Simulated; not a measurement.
K₃Li: how the energy converges with the cutoff

K₃Li, P1, a = 6.179 Å, b = 6.234 Å, c = 6.143 Å, α, β, γ = 89.7°, 89.4°, 92.3°. The program: PBE, PAW, cutoff varied, Γ-centred 6×6×6 mesh on 4 atoms, Gaussian smearing 0.10 eV; no spin polarisation. Single points at one geometry with displaced atoms, the cutoff alone changed; ΔE is the energy at zero smearing over the run at 420 eV. The runs up to 350 eV lie under the cutoff recommended for these PAW datasets.

| cutoff (eV) | ΔE (meV/atom) |
| --- | --- |
| 200 | 742.47 |
| 250 | ? |
| 300 | 8.74 |
| 350 | 0.40 |

Task: Assume ΔE falls exponentially with the cutoff, fit y = ln ΔE against x, the cutoff in eV, to the other rows, and predict the missing value.

Result: y = 6.610, 2.168, -0.916. Means x = 283.3, y = 2.6207; Σ(Δx)² = 11667, ΣΔxΔy = -575.8; the slope is their ratio. y = 16.60 − 0.04935 x, a factor of ten per 47 eV. At 250 eV this gives ΔE = 70.99 meV/atom. The run gave 100.09, a ratio of 0.71. Between neighbouring rows the decay runs from a factor of ten per 37 eV to one per 57 eV, so one exponential is only a rough guide.

2 further runs of this set didn't finish or converge.

Time and hardware: 5 of the runs behind this (PBE single point; inputs of 4 atoms) needed 6.8 to 19 s of wall time each (median 11 s), on 2 threads (processor not recorded). The program was a development build.
